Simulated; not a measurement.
# Which way does K2S + Li2Se ⇌ K2Se + Li2S run?

Plane-wave DFT with scalar-relativistic PAW potentials, cutoff 420 eV, Γ-centred meshes chosen by cell and gap, Gaussian smearing with energies taken to zero width. Every cell was relaxed (cell and atoms) in a run of its own, within the symmetry of its start. Functional: PBEsol.

Total energies hold large constants for each element; a whole number of eV per atom of each element is taken off below, which cancels in a balanced reaction.

| compound | lowest structure computed | structures tried | V (Å³/atom) | gap on mesh (eV) | E (eV per formula unit, common shift removed) |
| --- | --- | --- | --- | --- | --- |
| K2S | Fm-3m | 1 | 32.90 | 2.35 | -3.1889 |
| Li2Se | Fm-3m | 1 | 17.51 | 2.82 | -3.9753 |
| K2Se | Fm-3m | 1 | 36.72 | 2.11 | -3.5315 |
| Li2S | Fm-3m | 1 | 15.07 | 3.20 | -3.9613 |

Problem. Work out the reaction energy at 0 K.

Solution. ΔE = E(K2Se) + E(Li2S) − E(K2S) − E(Li2Se) = -0.329 eV, or -32 kJ per mole of reaction (-55 meV/atom). The right side is lower: K takes Se and Li takes S. The smaller cation ends with the smaller anion, the pairing that gives the greater sum of ionic lattice energies, which go as 1/(r₊ + r₋). All four are computed as solids; where they are solids at ordinary conditions entropy changes little. A lower structure that wasn't tried would shift the value, and mixed crystals may lie lower than either side.

Time and hardware: 4 timed runs behind this (PBEsol cell relaxation; inputs of 3 atoms) needed 1.2 to 8.3 s of wall time each, on 1 to 4 threads of Arm Neoverse V2 or Intel Xeon 6975P-C (Granite Rapids), where recorded. Some hosts were shared, so the times are rough. The program was a development build.
